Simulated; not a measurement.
Starting structure of a cell relaxation (symmetry kept):

```
Sr Hg
1.0
     3.95500    0.00000    0.00000
     0.00000    3.95500    0.00000
     0.00000    0.00000    3.95500
Sr Hg
1 1
Direct
  0.50000 0.50000 0.50000
  0.00000 0.00000 0.00000
```

Level of theory: DFT PBE, scalar-relativistic, plane waves, PAW.

Cutoff 420 eV; k points 10×10×10 on the computed 2-atom cell (Γ-centred); Gaussian smearing, width 0.10 eV; no spin polarisation.

Q: What does it relax to?

A: The volume goes up by 1.45 Å³/atom to 32.38 Å³/atom, and the energy falls by 6.4 meV/atom. Final structure:
```
Sr Hg
1.0
     4.01591    0.00000    0.00000
     0.00000    4.01591    0.00000
     0.00000    0.00000    4.01591
Sr Hg
1 1
Direct
  0.50000 0.50000 0.50000
  0.00000 0.00000 0.00000
```

Spin–orbit coupling is left out, which can shift energies with elements as heavy as these.

Cost: a run of the PBE cell relaxation behind this (2 atoms in its input) took 8.6 s of wall time on 2 threads of Arm Neoverse V1, with a peak memory of 0.37 GiB. The host was shared, so the time is rough. The program was a development build.
